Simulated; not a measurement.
## Zr₅Sc₂O₁₃: a run for the field gradients

```yaml
crystal:
  lattice:
    - [4.839989073, 2.7943689942, 5.8621153613]
    - [-4.839989073, 2.7943689942, 5.8621153613]
    - [0.0, -5.5887379883, 5.8621153613]
  atoms:
    - { symbol: Zr, position: [0.004407, 0.004407, 0.004407] }
    - { symbol: Zr, position: [0.134949, 0.547546, 0.286004] }
    - { symbol: Zr, position: [0.286004, 0.134949, 0.547546] }
    - { symbol: Zr, position: [0.097972, 0.789196, 0.602351] }
    - { symbol: Zr, position: [0.547546, 0.286004, 0.134949] }
    - { symbol: Zr, position: [0.602351, 0.097972, 0.789196] }
    - { symbol: Zr, position: [0.449564, 0.710532, 0.867062] }
    - { symbol: Zr, position: [0.789196, 0.602351, 0.097972] }
    - { symbol: Zr, position: [0.710532, 0.867062, 0.449564] }
    - { symbol: Zr, position: [0.867062, 0.449564, 0.710532] }
    - { symbol: Sc, position: [0.211312, 0.394906, 0.904482] }
    - { symbol: Sc, position: [0.394906, 0.904482, 0.211312] }
    - { symbol: Sc, position: [0.500275, 0.500275, 0.500275] }
    - { symbol: Sc, position: [0.904482, 0.211312, 0.394906] }
    - { symbol: O, position: [0.021942, 0.40216, 0.173303] }
    - { symbol: O, position: [0.047035, 0.333749, 0.507731] }
    - { symbol: O, position: [0.173303, 0.021942, 0.40216] }
    - { symbol: O, position: [0.04758, 0.257911, 0.868631] }
    - { symbol: O, position: [0.40216, 0.173303, 0.021942] }
    - { symbol: O, position: [0.333749, 0.507731, 0.047035] }
    - { symbol: O, position: [0.257911, 0.868631, 0.04758] }
    - { symbol: O, position: [0.35675, 0.35675, 0.35675] }
    - { symbol: O, position: [0.282212, 0.683156, 0.387166] }
    - { symbol: O, position: [0.507731, 0.047035, 0.333749] }
    - { symbol: O, position: [0.127854, 0.952464, 0.746184] }
    - { symbol: O, position: [0.387166, 0.282212, 0.683156] }
    - { symbol: O, position: [0.314427, 0.61794, 0.716551] }
    - { symbol: O, position: [0.683156, 0.387166, 0.282212] }
    - { symbol: O, position: [0.61794, 0.716551, 0.314427] }
    - { symbol: O, position: [0.868631, 0.04758, 0.257911] }
    - { symbol: O, position: [0.488592, 0.953035, 0.667623] }
    - { symbol: O, position: [0.716551, 0.314427, 0.61794] }
    - { symbol: O, position: [0.643541, 0.643541, 0.643541] }
    - { symbol: O, position: [0.746184, 0.127854, 0.952464] }
    - { symbol: O, position: [0.667623, 0.488592, 0.953035] }
    - { symbol: O, position: [0.603855, 0.826178, 0.971869] }
    - { symbol: O, position: [0.952464, 0.746184, 0.127854] }
    - { symbol: O, position: [0.826178, 0.971869, 0.603855] }
    - { symbol: O, position: [0.953035, 0.667623, 0.488592] }
    - { symbol: O, position: [0.971869, 0.603855, 0.826178] }
kpoints:
  mp_grid: { grid: [3, 3, 3] }
scf:
  occupations: { method: fermi_dirac, width: 0.02 }
  convergence: { dr2_threshold: 0.0 }
  max_iter: 50
hamiltonian:
  xc: pbe
  pseudopotentials: { kind: paw }
output:
  forces: true
  stress: true
  populations: true
  efg:
    quadrupole_moments_barn: { Zr: -0.176, Sc: -0.22, O: -0.02558 }
    contact_densities: true
```

```sh
dft run input.yaml --threads 1 --pin off --max-ram 2560MiB --backend cpu --events-out ev --progress --plain --runs-dir out
```

Task: What happens when this input is run?

Result: The input was rejected before any iteration. The input holds an SCF threshold far outside the usual range. The program says:

```
Error: invalid value for `scf.convergence.dr2_threshold`: must be finite and > 0; got 0 eV
```

Against a sound input the change was `scf.convergence.dr2_threshold`: not typed → 0.0; `scf.max_iter`: not typed → 50.

With the sound settings the run converges and gives V_zz (10²¹ V/m²) Zr1 13.95 (η 0.00), Zr2 10.56 (η 0.38), Zr4 -4.24 (η 0.24), Zr7 11.38 (η 0.40), Sc11 -2.47 (η 0.12), Sc13 4.53 (η 0.00), among others; a site carries the number of its first atom in the input. The largest force is 0.3 eV/Å, so the atoms aren't at the calculated equilibrium and relaxing them would move these values. Without spin–orbit coupling (the program notes it for Zr) the gradients can shift by some per cent, and by up to a factor of two, as the program warns.
